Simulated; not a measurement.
Debugging a calculation of SnS2

The input below was meant for crystalline SnS2, with PBE, plane waves and PAW.

```yaml
crystal:
  lattice:
    - [3.6758468805, 0.0, 0.0]
    - [-1.8379234402, 3.1833767789, 0.0]
    - [0.0, 0.0, 12.33894862]
  atoms:
    - { symbol: Sn, position: [0.3333333333, 0.6666666667, 0.62501007] }
    - { symbol: Sn, position: [0.6666666667, 0.3333333333, 0.12501007] }
    - { symbol: S, position: [0.6666666667, 0.3333333333, 0.74340412] }
    - { symbol: S, position: [0.3333333333, 0.6666666667, 0.24340412] }
    - { symbol: S, position: [0.0, 0.0, 0.00658781] }
    - { symbol: S, position: [0.0, 0.0, 0.50658781] }
basis:
  ecutwfc: 420
kpoints:
  mp_grid: { grid: [12, 12, 4] }
hamiltonian:
  xc: pbe
  functional: pbe
scf:
  occupations: { method: gaussian, width: 0.02 }
output:
  forces: true
  stress: true
  eigenvalues: true
```

Command:

```bash
dft run input.yaml --threads 1 --pin off --max-ram 2560MiB --backend cpu --events-out ev --progress --plain --runs-dir out
```

The program printed:

```text
Error: YAML parse error: error: line 19 column 3: unknown field `functional`, expected one of xc, dispersion, noncollinear_xc, pseudopotentials, hubbard, deformation_potential_offset, integrals
  --> <input>:19:3
   |
17 | hamiltonian:
18 |   xc: pbe
19 |   functional: pbe
   |   ^ unknown field `functional`, expected one of xc, dispersion, noncollinear_xc, pseudopotentials, hubbard, deformation_potential_offset, integrals
20 | scf:
21 |   occupations: { method: gaussian, width: 0.02 }
   |
```

Question: Why did this happen?

Answer: The fault is a key that the program doesn't know. The parser takes only the keys that it knows. The cure is the key removed, its setting being given under the right name.

The change to the input:

```diff
 hamiltonian:
-  functional: pbe
```

The mended run converges, with a pressure of 2.19 GPa, a largest force of 0.233 eV/Å, a gap on the mesh of 1.43 eV.

Time of the mended run: 51 s on 1 thread of Intel(R) Xeon(R) Processor @ 2.50GHz (Skylake/Cascade Lake), with other jobs on the host, peak memory 0.49 GiB.

This form isn't the usual stable structure of the compound.